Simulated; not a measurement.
A plane-wave DFT run (scalar-relativistic PAW potentials unless the input names others): input and command.

```yaml
crystal:
  lattice:
    - [0.0, 3.3718883358, 3.3718883358]
    - [3.3718883358, 0.0, 3.3718883358]
    - [3.3718883358, 3.3718883358, 0.0]
  atoms:
    - { symbol: Hf, position: [0.5, 0.5, 0.5], spin: -0.13 }
    - { symbol: Hf, position: [0.75, 0.75, 0.75], spin: -0.13 }
    - { symbol: Co, position: [0.125, 0.125, 0.125], spin: 0.81 }
    - { symbol: Co, position: [0.625, 0.125, 0.125], spin: 0.81 }
    - { symbol: Co, position: [0.125, 0.125, 0.625], spin: 0.81 }
    - { symbol: Co, position: [0.125, 0.625, 0.125], spin: 0.81 }
basis:
  ecutwfc: 420
kpoints:
  mp_grid: { grid: [10, 10, 10] }
hamiltonian:
  xc: pbe
scf:
  occupations: { method: gaussian, width: 0.1 }
  n_extra_bands: 1
output:
  forces: true
  eigenvalues: true
  stress: true
magnetization:
  spin_polarized: true
```

```bash
dft run input.yaml --threads 1 --pin off --max-ram 2560MiB --backend cpu --events-out ev --progress --plain --runs-dir out
```

Abridged log:
```
Error: inconsistent input (scf.n_extra_bands): n_bands = 61 cannot host the net starting moment |Σ_I m_I| = 2.9800 μB: with N_el = 120 the majority spin channel must hold (N_el + |M|)/2 = 61.4900 electrons at no more than one per band — at least 62 bands (61 bands cap the reachable moment at 2·n_bands − N_el = 2.0000 μB); raise scf.n_extra_bands until at least 62 bands are solved (omitted, it auto-derives to 75) or lower the seeds (crystal.atoms[].spin / magnetization.per_species / magnetization.initial_magnetization)
```

Apart from outputs, the input differs from a reference run on usual settings in scf.n_extra_bands: not typed → 1. The reference, at the same geometry (not necessarily relaxed), gave pressure 11.54 GPa, largest force 0.000 eV/Å, no gap on the mesh. The program refused this input.